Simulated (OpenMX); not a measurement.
SiO2 in OpenMX: the effect of dispersion

The system is SiO2.

```xyz
12
Lattice="5.1868 0.0000 0.0000 0.0000 8.4647 0.0000 -2.5511 0.0000 4.5616" Properties=species:S:1:pos:R:3 pbc="T T T"
Si    2.8854    4.7705    1.4338
Si   -0.2497    0.5382    3.1278
Si    0.3064    3.7142    2.9541
Si    2.3294    7.9466    1.6075
O     2.6048    6.3582    1.5237
O     0.9268    8.1694    2.3892
O     0.4167    4.3360    4.4412
O     0.0309    2.1258    3.0380
O     1.7089    3.9370    2.1724
O     2.2191    0.1036    0.1205
O    -0.8831    4.4579    2.1482
O     3.5188    0.2255    2.4134
```

The cell comes from a database or a generator and needn't be the stable form of this composition.

Alike in all runs:

- Program: OpenMX 3.8.5
- Task: single point
- Functional: PBE
- Potentials or basis: OpenMX 2013 PBE set, Si7.0-s2p2d1, O6.0-s2p2d1, grid cutoff 400 Ry
- k mesh: 5 × 3 × 5
- Occupations: fermi-dirac, width 0.05 eV
- Spin: no spin polarisation

```csv
dispersion,pressure (GPa),largest force (eV/Å)
none,3.6,0.37
D3,2.8,0.39
D3(BJ),?,?
D4,3.2,0.38
```

What does the run with dispersion D3(BJ) give?

Pressure 2.5 GPa; largest force 0.38 eV/Å.

Caveats: the basis of atomic orbitals isn't converged, which shifts pressures, moduli and gaps.

Wall times with 12 atoms in the input: PBE+D3 single point, 3.5 min; PBE single point, 3.6 min; PBE+D3(BJ) single point, 3.6 min; PBE+D4 single point, 3.6 min. They ran on one thread of Arm Neoverse V1. This isn't a like-for-like benchmark. The hosts were shared, so the times are rough.
